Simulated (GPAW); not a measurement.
CrN, 2 atoms in the cell. It takes space group P-6m2 (No. 187, hexagonal). The conventional cell has a = 2.672 Å, b = 2.672 Å, c = 2.579 Å, α = 90.00°, β = 90.00°, γ = 120.00°. Cr (site symmetry -6m2) has 6 N at 2.01 Å as nearest neighbours. Around N (site symmetry -6m2) lie 6 Cr at 2.01 Å. The cell comes from a database or a generator and needn't be the stable form of this composition.

* Program: GPAW 26.7.0
* Task: relaxation of cell and atoms
* Functional: PBEsol
* Potentials or basis: PAW data sets generated in the run's folder for this functional
* Cutoff: 800 eV
* Basis: pw
* k mesh: 8 × 8 × 7
* Occupations: fermi-dirac, width 0.05 eV
* Spin: collinear spin, ferromagnetic start
* Starting moments: [3.0, 0.0] μB
* Target pressure: 10 GPa
* Maxiter: 150
* Optimizer: BFGS
* Fmax: 0.02 eV/Å
* Max steps: 60
* Target pressure: 10 GPa
* Convergence: density=1e-05 forces=0.0001

Potentials or basis: PAW data sets generated in the run's folder for this functional, pw.

Command:

```console
$ gpaw-setup -f PBEsol Cr N
$ OMP_NUM_THREADS=1 python run.py
```

Hardware: 1 thread of AMD EPYC 9R45 96-Core Processor (Zen 5) (shared host).

**Question.** Estimate the wall time of this run.

**Answer.** Wall time 43 s on 1 thread of AMD EPYC 9R45 96-Core Processor (Zen 5) (shared host), peak memory 0.23 GiB. Counts: scf iterations 54, plane waves 828, bands 15, k points 40, ion steps 5.
